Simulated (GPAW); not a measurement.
The system is Zr.

```xyz
2
Lattice="3.2320 0.0000 0.0000 -1.6160 2.7990 0.0000 0.0000 0.0000 5.1470" Properties=species:S:1:pos:R:3 pbc="T T T"
Zr    1.6160    0.9330    3.8603
Zr    0.0000    1.8660    1.2868
```

| Item | Value |
| --- | --- |
| Program | GPAW 26.7.0 |
| Task | relaxation of cell and atoms |
| Functional | BLYP |
| Dispersion | D3(BJ) |
| Potentials or basis | PAW data sets generated in the run's folder for this functional |
| Cutoff | 600 eV |
| Basis | pw |
| k mesh | 9 × 9 × 5 |
| Occupations | fermi-dirac, width 0.05 eV |
| Spin | no spin polarisation |

At the start: pressure -6.2 GPa; volume 23.28 Å³/atom.

Question: How do energy, volume and symmetry change on relaxing?

Answer: Over 6 steps the energy falls by 31.0 meV/atom and the volume is 21.76 Å³/atom (-6.6 %); space group P6_3/mmc (No. 194, to 0.05 Å).

Step by step:
```csv
step,energy change (eV),largest force (eV/Å),pressure (GPa),volume (Å³)
1,0.0000,0.0000,-6.19,46.56
2,-0.0294,0.0000,-4.60,45.67
3,-0.0605,0.0000,0.25,43.35
4,-0.0609,0.0000,0.05,43.43
5,-0.0617,0.0000,-0.27,43.54
6,-0.0620,0.0000,-0.25,43.51
```

Final structure:
```
CELL_PARAMETERS angstrom
3.14204 0.00000 0.00000
-1.57102 2.72109 0.00000
0.00000 0.00000 5.08910
ATOMIC_POSITIONS crystal
Zr 0.66667 0.33333 0.75000
Zr 0.33333 0.66667 0.25000
```

Caveat: the real-space grid changes only in steps as the cell moves; pairwise dispersion overbinds metals, which lowers pressure and volume.

Run time: the BLYP+D3(BJ) cell relaxation behind this (2 atoms in its input) took 4.1 min of wall time on one thread of Arm Neoverse V1. The host was shared with other jobs, which can slow a run.
